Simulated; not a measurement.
**Hf: from pressures at one cell to lattice constants**

```
CELL_PARAMETERS angstrom
0.00000 2.22000 2.22000
2.22000 0.00000 2.22000
2.22000 2.22000 0.00000
ATOMIC_POSITIONS crystal
Hf 0.00000 0.00000 0.00000
```

The cell is COD entry 1534929, as deposited and not checked against the literature; nothing was relaxed.

Spin–orbit coupling is left out, though it moves levels of the heavy atoms by tenths of an eV or more.

All-electron LAPW, scalar-relativistic.

Sampling and basis: a Γ-centred 16×16×16 k mesh, Fermi–Dirac smearing of 0.03 eV, basis error target 0.25 meV/atom, no spin polarisation.

With PBE, a Birch–Murnaghan fit over five volumes gives V0 = 22.56 Å³/atom, B0 = 98.6 GPa and B0′ = 3.84. At the listed cell (21.88 Å³/atom) the functionals give these pressures:

```
functional  P (GPa)
       PBE     3.18
       LDA    -5.74
    PBEsol    -1.60
    r²SCAN     2.80
```

Taking the stiffness at this cell, B = B0 + B0′P = 110.8 GPa, to hold for all functionals, estimate each one's zero-pressure volume for this shape.

Murnaghan's form from the cell, V0 = V (1 − B0′P/B)^(−1/B0′), gives LDA 20.87, PBEsol 21.58, r²SCAN 22.47 Å³/atom, against 22.56 for PBE; in length, LDA -2.6 %, PBEsol -1.5 %, r²SCAN -0.1 % from PBE. Each functional's own stiffness differs, by 20 to 30 % at times, and the shifts of volume are uncertain by as much.

A second PBEsol run at V/V(cell) = 1.04 gives -5.28 GPa. Use both PBEsol points to improve its estimate.

The mean modulus over that step is −ΔP/Δln V = 94 GPa. A Murnaghan curve with the same B0′ through both points has B0 = 107 GPa and V0 = 21.55 Å³/atom, which confirms the first estimate of 21.58.

A second r²SCAN run at V/V(cell) = 0.96 gives 7.52 GPa. Use both r²SCAN points to improve its estimate.

The mean modulus over that step is −ΔP/Δln V = 115 GPa. A Murnaghan curve with the same B0′ through both points has B0 = 96 GPa and V0 = 22.50 Å³/atom, which confirms the first estimate of 22.47.

Timing: 10 timed runs behind this took 21 to 30 s of wall time each (median 23 s), on one thread of Arm Neoverse V1 (where recorded). Launch command: `dft run input.yaml --threads 1 --pin off --max-ram 2048MiB --backend cpu --events-out ev --progress --plain --runs-dir out`. Some hosts were shared with other jobs. The program was a development build.
